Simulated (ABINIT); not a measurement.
# MgTe (Fm-3m) in ABINIT: convergence with k mesh

Aim: find how far k mesh must go before the results for MgTe settle, at BLYP. This setting moves, with any that are tied to it; all else stays.

Everything below comes from runs of ABINIT 10.8.3 (patched build). Logs are shortened: lines on timing, memory, paths and dates and some standing lists are left out, and cuts for length are marked. The log counts tension as positive stress, the text compression.

### Step 1. Starting point

It takes space group Fm-3m (No. 225, cubic). The conventional cell has a = 5.945 Å, b = 5.945 Å, c = 5.945 Å, α = 90.00°, β = 90.00°, γ = 90.00°. Around Te (site symmetry m-3m) lie 6 Mg at 2.97 Å. Mg (site symmetry m-3m) is surrounded by 6 Te at 2.97 Å.

The cell comes from a database or a generator and needn't be the stable form of this composition.

### Step 2. With k mesh 1 × 1 × 1

run.abi

```
# Pseudopotentials
pp_dirpath "./"
pseudos "Te.hgh, Mg_sc.hgh"

# Structure
acell 4.2036016329 4.2036016329 4.2036016329 Angstrom
rprim
     0.0000000000     0.7071067812     0.7071067812
     0.7071067812     0.0000000000     0.7071067812
     0.7071067812     0.7071067812     0.0000000000
ntypat 2
znucl 52 12
natom 2
typat 1 2
xcart
     2.9723952200     2.9723952200     2.9723952200
     0.0000000000     0.0000000000     0.0000000000 Angstrom

# Plane-wave basis
ecut 70.0

# k points
kptopt 1
ngkpt 1 1 1
nshiftk 1
shiftk 0.0 0.0 0.0

# Exchange and correlation
ixc -106131

# Bands and occupations
nband 12
occopt 4
tsmear 0.00367493

# SCF cycle
nstep 100
tolvrs 1.0e-10

# Output
iomode 3
prtwf 0
prtden 0
prteig 0
prtebands 0
enunit 2
prtvol 2
```

Potentials or basis: HGH LDA semicore.

Started as:

```console
abinit run.abi > log 2>&1
```

It took 4.5 s on 1 thread of Arm Neoverse V1, shared host; peak memory 0.12 GiB.

It converged, with:

| Property | Result |
| --- | --- |
| Free energy | -1892.8494 eV |
| Band gap on the k mesh | 1.96 eV, direct |
| Valence electrons inside the program's atomic spheres | Te 2.45; Mg 8.19 |

### Step 3. With k mesh 2 × 2 × 2

run.abi, as its differences from that of step 2:

```diff
@@ -23,3 +23,3 @@
 kptopt 1
-ngkpt 1 1 1
+ngkpt 2 2 2
 nshiftk 1
```

Potentials or basis: HGH LDA semicore.

Started as:

```console
abinit run.abi > log 2>&1
```

Wall time 9.6 s (1 thread of Arm Neoverse V1, shared host); peak memory 0.12 GiB.

The run converged. Its results:

```yaml
Free_energy: -1902.5712 eV
Valence_electrons_inside_the_program's_atomic_spheres: Te 2.33; Mg 8.19
```

### Step 4. With k mesh 3 × 3 × 3

run.abi, as its differences from that of step 3:

```diff
@@ -23,3 +23,3 @@
 kptopt 1
-ngkpt 2 2 2
+ngkpt 3 3 3
 nshiftk 1
```

Started as:

```console
abinit run.abi > log 2>&1
```

Run time: 18 s. Hardware: 1 thread of Arm Neoverse V1, shared host; peak memory 0.12 GiB.

The run converged. Its results:

```
Free energy                                           : -1903.9811 eV
Band gap on the k mesh                                : 1.62 eV, indirect (least direct gap 2.35 eV)
Valence electrons inside the program's atomic spheres : Te 2.29; Mg 8.22
```

### Step 5. With k mesh 4 × 4 × 4

run.abi, as its differences from that of step 4:

```diff
@@ -23,3 +23,3 @@
 kptopt 1
-ngkpt 3 3 3
+ngkpt 4 4 4
 nshiftk 1
```

Started as:

```console
abinit run.abi > log 2>&1
```

It took 32 s on 1 thread of Arm Neoverse V1, shared host; peak memory 0.13 GiB.

The run converged. Its results:

```
Free energy                                           : -1904.2014 eV
Band gap on the k mesh                                : 0.63 eV, indirect (least direct gap 2.31 eV)
Valence electrons inside the program's atomic spheres : Te 2.28; Mg 8.22
```

### Step 6. With k mesh 5 × 5 × 5

run.abi, as its differences from that of step 5:

```diff
@@ -23,3 +23,3 @@
 kptopt 1
-ngkpt 4 4 4
+ngkpt 5 5 5
 nshiftk 1
```

Potentials or basis: HGH LDA semicore.

Started as:

```console
abinit run.abi > log 2>&1
```

Wall time 46 s (1 thread of Arm Neoverse V1, shared host); peak memory 0.13 GiB.

Results (log left out):

```
Free energy                                           : -1904.2447 eV
Band gap on the k mesh                                : 1.04 eV, indirect (least direct gap 2.39 eV)
Valence electrons inside the program's atomic spheres : Te 2.28; Mg 8.22
```

### Step 7. With k mesh 6 × 6 × 6

run.abi, as its differences from that of step 6:

```diff
@@ -23,3 +23,3 @@
 kptopt 1
-ngkpt 5 5 5
+ngkpt 6 6 6
 nshiftk 1
```

Started as:

```console
abinit run.abi > log 2>&1
```

Wall time 70 s (1 thread of Arm Neoverse V1, shared host); peak memory 0.14 GiB.

It converged, with:

- Free energy: -1904.2560 eV
- Band gap on the k mesh: 0.66 eV, indirect (least direct gap 2.33 eV)
- Valence electrons inside the program's atomic spheres: Te 2.28; Mg 8.22

### Step 8. With k mesh 8 × 8 × 8

run.abi, as its differences from that of step 7:

```diff
@@ -23,3 +23,3 @@
 kptopt 1
-ngkpt 6 6 6
+ngkpt 8 8 8
 nshiftk 1
@@ -46,2 +46 @@
 enunit 2
-prtvol 2
```

Started as:

```console
abinit run.abi > log 2>&1
```

Run time: 2.2 min. Hardware: 1 thread of Arm Neoverse V1, shared host; peak memory 0.17 GiB.

The run converged. Its results:

```
Free energy                                           : -1904.2731 eV
Band gap on the k mesh                                : 0.66 eV, indirect (least direct gap 2.34 eV)
Valence electrons inside the program's atomic spheres : Te 2.28; Mg 8.23
```

### Step 9. With k mesh 9 × 9 × 9

run.abi, as its differences from that of step 8:

```diff
@@ -23,3 +23,3 @@
 kptopt 1
-ngkpt 8 8 8
+ngkpt 9 9 9
 nshiftk 1
```

Potentials or basis: HGH LDA semicore.

Started as:

```console
abinit run.abi > log 2>&1
```

run.abo:

```text
.Version 10.8.3 of ABINIT
 Symmetries : space group Fm -3 m (#225); Bravais cF (face-center cubic)
================================================================================
 Values of the parameters that define the memory need of the present run
     intxc =       0    ionmov =       0      iscf =       7    lmnmax =       6
     lnmax =       6     mgfft =      60  mpssoang =       3    mqgrid =    3001
     natom =       2  nloc_mem =       1    nspden =       1   nspinor =       1
    nsppol =       1      nsym =      48    n1xccc =       0    ntypat =       2
    occopt =       4   xclevel =       2
       mpw =        9961          nfft =      216000          nkpt =          35
================================================================================
================================================================================

--------------------------------------------------------------------------------
------------- Echo of variables that govern the present computation ------------
--------------------------------------------------------------------------------
 -outvars: echo values of preprocessed input variables --------
            acell      7.9436558286E+00  7.9436558286E+00  7.9436558286E+00 Bohr
              amu      1.27600000E+02  2.43050000E+01
             ecut      7.00000000E+01 Hartree
           enunit           2
              ixc     -106131
         kptrlatt        9    0    0      0    9    0      0    0    9
          kptrlen      7.14929025E+01
            natom           2
            nband          12
            ngfft          60      60      60
             nkpt          35
            nstep         100
             nsym          48
           ntypat           2
           occopt           4
           prtden           0
        prtebands           0
           prteig           0
            prtwf           0
            rprim      0.0000000000E+00  7.0710678120E-01  7.0710678120E-01
                       7.0710678120E-01  0.0000000000E+00  7.0710678120E-01
                       7.0710678120E-01  7.0710678120E-01  0.0000000000E+00
          spgroup         225
           tolvrs      1.00000000E-10
           tsmear      3.67493000E-03 Hartree
            typat      1  2
           xangst      2.9723952200E+00  2.9723952200E+00  2.9723952200E+00
                      -8.6982712144E-11 -8.6982712144E-11 -8.6982712144E-11
            xcart      5.6170129038E+00  5.6170129038E+00  5.6170129038E+00
                      -1.6437350364E-10 -1.6437350364E-10 -1.6437350364E-10
             xred      4.9999999999E-01  4.9999999999E-01  4.9999999999E-01
                      -1.4631754142E-11 -1.4631754142E-11 -1.4631754142E-11
            znucl       52.00000   12.00000

================================================================================

 chkinp: Checking input parameters for consistency.

[... 102 lines left out ...]
 ------------------------------------------------
 Atom  Sphere_radius  Integrated_density
    1        2.00000          2.27726573
    2        2.00000          8.22566859
================================================================================

 ----iterations are completed or convergence reached----

 Mean square residual over all n,k,spin=   31.833E-08; max=  12.601E-05
 reduced coordinates (array xred) for    2 atoms
       0.499999999985      0.499999999985      0.499999999985
      -0.000000000015     -0.000000000015     -0.000000000015
 rms dE/dt=  0.0000E+00; max dE/dt=  0.0000E+00; dE/dt below (all hartree)
    1       0.000000000000      0.000000000000      0.000000000000
    2       0.000000000000      0.000000000000      0.000000000000

 cartesian coordinates (angstrom) at end:
    1      2.97239522000000     2.97239522000000     2.97239522000000
    2     -0.00000000008698    -0.00000000008698    -0.00000000008698

 cartesian forces (hartree/bohr) at end:
    1     -0.00000000000000    -0.00000000000000    -0.00000000000000
    2     -0.00000000000000    -0.00000000000000    -0.00000000000000
 frms,max,avg= 0.0000000E+00 0.0000000E+00   0.000E+00  0.000E+00  0.000E+00 h/b

 cartesian forces (eV/Angstrom) at end:
    1     -0.00000000000000    -0.00000000000000    -0.00000000000000
    2     -0.00000000000000    -0.00000000000000    -0.00000000000000
 frms,max,avg= 0.0000000E+00 0.0000000E+00   0.000E+00  0.000E+00  0.000E+00 e/A
 length scales=  7.943655828600  7.943655828600  7.943655828600 bohr
              =  4.203601632900  4.203601632900  4.203601632900 angstroms
 Fermi (or HOMO) energy (hartree) =   0.10428   Average Vxc (hartree)=  -0.30210
 Eigenvalues (hartree) for nkpt=  35  k points:
 kpt#   1, nband= 12, wtk=  0.00137, kpt=  0.0000  0.0000  0.0000 (reduced coord)
  -2.70230   -1.43578   -1.43578   -1.43578   -0.31592    0.10279    0.10279    0.10279
   0.19095    0.33990    0.33990    0.33990
      occupation numbers for kpt#   1
   2.00000    2.00000    2.00000    2.00000    2.00000    1.53889    1.53889    1.53889
   0.00000    0.00000    0.00000    0.00000
 prteigrs : prtvol=0 or 1, do not print more k-points.

 Fermi (or HOMO) energy (eV) =   2.83771   Average Vxc (eV)=  -8.22049
 Eigenvalues (   eV  ) for nkpt=  35  k points:
 kpt#   1, nband= 12, wtk=  0.00137, kpt=  0.0000  0.0000  0.0000 (reduced coord)
 -73.53331  -39.06953  -39.06953  -39.06953   -8.59662    2.79705    2.79705    2.79705
   5.19599    9.24925    9.24925    9.24925
 prteigrs : prtvol=0 or 1, do not print more k-points.

--- !EnergyTerms
iteration_state     : {dtset: 1, }
comment             : Components of total free energy in Hartree
kinetic             :  4.87058205592642E+01
hartree             :  2.68756937281692E+01
xc                  : -1.02405587296383E+01
Ewald energy        : -3.35725233840265E+01
psp_core            :  1.88551148025251E+00
local_psp           : -1.04063396206470E+02
non_local_psp       :  4.28969113320420E-01
internal            : -6.99804834391281E+01
'-kT*entropy'       :  2.85166032851794E-05
total_energy        : -6.99804549225248E+01
total_energy_eV     : -1.90426518856629E+03
band_energy         : -1.44350759052759E+01
...

 Cartesian components of stress tensor (hartree/bohr^3)
  sigma(1 1)=  6.65641784E-03  sigma(3 2)=  0.00000000E+00
  sigma(2 2)=  6.65641784E-03  sigma(3 1)=  0.00000000E+00
  sigma(3 3)=  6.65641784E-03  sigma(2 1)=  0.00000000E+00

-Cartesian components of stress tensor (GPa)         [Pressure= -1.9584E+02 GPa]
- sigma(1 1)=  1.95838574E+02  sigma(3 2)=  0.00000000E+00
- sigma(2 2)=  1.95838574E+02  sigma(3 1)=  0.00000000E+00
- sigma(3 3)=  1.95838574E+02  sigma(2 1)=  0.00000000E+00

== END DATASET(S) ==============================================================
================================================================================

 -outvars: echo values of variables after computation  --------
            acell      7.9436558286E+00  7.9436558286E+00  7.9436558286E+00 Bohr
           etotal     -6.9980454923E+01
            fcart     -0.0000000000E+00 -0.0000000000E+00 -0.0000000000E+00
                      -0.0000000000E+00 -0.0000000000E+00 -0.0000000000E+00
            rprim      0.0000000000E+00  7.0710678120E-01  7.0710678120E-01
                       7.0710678120E-01  0.0000000000E+00  7.0710678120E-01
                       7.0710678120E-01  7.0710678120E-01  0.0000000000E+00
           strten      6.6564178361E-03  6.6564178361E-03  6.6564178361E-03
                       0.0000000000E+00  0.0000000000E+00  0.0000000000E+00
           xangst      2.9723952200E+00  2.9723952200E+00  2.9723952200E+00
                      -8.6982712144E-11 -8.6982712144E-11 -8.6982712144E-11
             xred      4.9999999999E-01  4.9999999999E-01  4.9999999999E-01
                      -1.4631754142E-11 -1.4631754142E-11 -1.4631754142E-11
 Calculation completed.
```

Wall time 2.7 min (1 thread of Arm Neoverse V1, shared host); peak memory 0.18 GiB.

What came out:

```
Free energy                                           : -1904.2652 eV
Band gap on the k mesh                                : 0.78 eV, indirect (least direct gap 2.40 eV)
Valence electrons inside the program's atomic spheres : Te 2.28; Mg 8.23
```

### Step 10. Result

```tsv
k mesh	energy less the tightest run (meV/atom)	gap on the mesh (eV)	SCF cycles	CPU time (s)	peak memory (GiB)
1 × 1 × 1	5707.89	1.963	14	4.4	0.12
2 × 2 × 2	846.97	-	14	9.5	0.12
3 × 3 × 3	142.03	1.622	13	18	0.12
4 × 4 × 4	31.91	0.626	13	32	0.13
5 × 5 × 5	10.23	1.037	13	46	0.13
6 × 6 × 6	4.61	0.655	13	70	0.14
8 × 8 × 8	-3.94	0.659	13	130	0.17
9 × 9 × 9	0.00	0.780	13	160	0.18
```

Not settled before the last step: the energy (to 1 meV/atom), the gap on the mesh (to 0.01 eV). Meshes of other sizes hit other points, so gaps and Fermi surfaces needn't settle smoothly. The tightest run that finished is the yardstick and may itself not be fully converged.

Caveats: the potentials were made for another functional, which shifts forces and pressure; spin-orbit coupling is left out, which moves the levels of the heavy elements; an odd mesh through Γ misses points on the zone boundary, where band edges often lie; HGH potentials are hard and often keep d shells in the core, so these values are rough.
